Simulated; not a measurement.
The system is CaS (Oldhamite).

```
Ca S
1.0
     0.00000    2.84300    2.84300
     2.84300    0.00000    2.84300
     2.84300    2.84300    0.00000
Ca S
1 1
Cartesian
  0.0000 0.0000 0.0000
  2.8430 2.8430 2.8430
```

| Quantity | Value |
| --- | --- |
| Program | unnamed code |
| Task | single point |
| Functional | PBE |
| Potentials or basis | all-electron LAPW, scalar-relativistic |
| Cutoff | 167 eV (chosen from the basis error) |
| Basis error allowed | 0.001 eV/atom |
| k mesh | 8 × 8 × 8 |
| Occupations | fermi-dirac, width 0.05 eV |
| Spin | no spin polarisation |

On this cell: pressure 0.8 GPa; largest force zero by symmetry; band gap on the k mesh 2.35 eV, indirect (least direct gap 3.16 eV).

The same run follows on a disturbed copy (atoms moved at random, drawn with an rms of 0.05 Å):

```xyz
2
Lattice="0.0000 2.8430 2.8430 2.8430 0.0000 2.8430 2.8430 2.8430 0.0000" Properties=species:S:1:pos:R:3 pbc="T T T"
Ca    0.0065   -0.0216   -0.0003
S     2.8451    2.8682    2.8768
```

What does the disturbed cell give?

The energy moves by +2.7 meV/atom; pressure 0.9 GPa; largest force 0.188 eV/Å; band gap on the k mesh 2.36 eV, indirect (least direct gap 3.17 eV).

Forces in eV/Å, atoms in the order of the input:
```
Ca  -0.014  0.151  0.110
S    0.014 -0.152 -0.110
```

Stress tensor (GPa, compression positive):
```
 0.77  0.00  0.00
 0.00  0.94 -0.03
 0.00 -0.03  0.86
```

A k mesh can miss the band edges.

Run times: of two timed runs behind this (PBE single point; inputs of 2 atoms), the shorter needed 3.7 s of wall time and the longer 41 s, on one thread of Arm Neoverse V1. Launch command: `dft run input.yaml --threads 1 --pin off --max-ram 3072MiB --backend cpu --events-out ev --progress --plain --runs-dir out`. The hosts were shared with other jobs. The program was a development build.
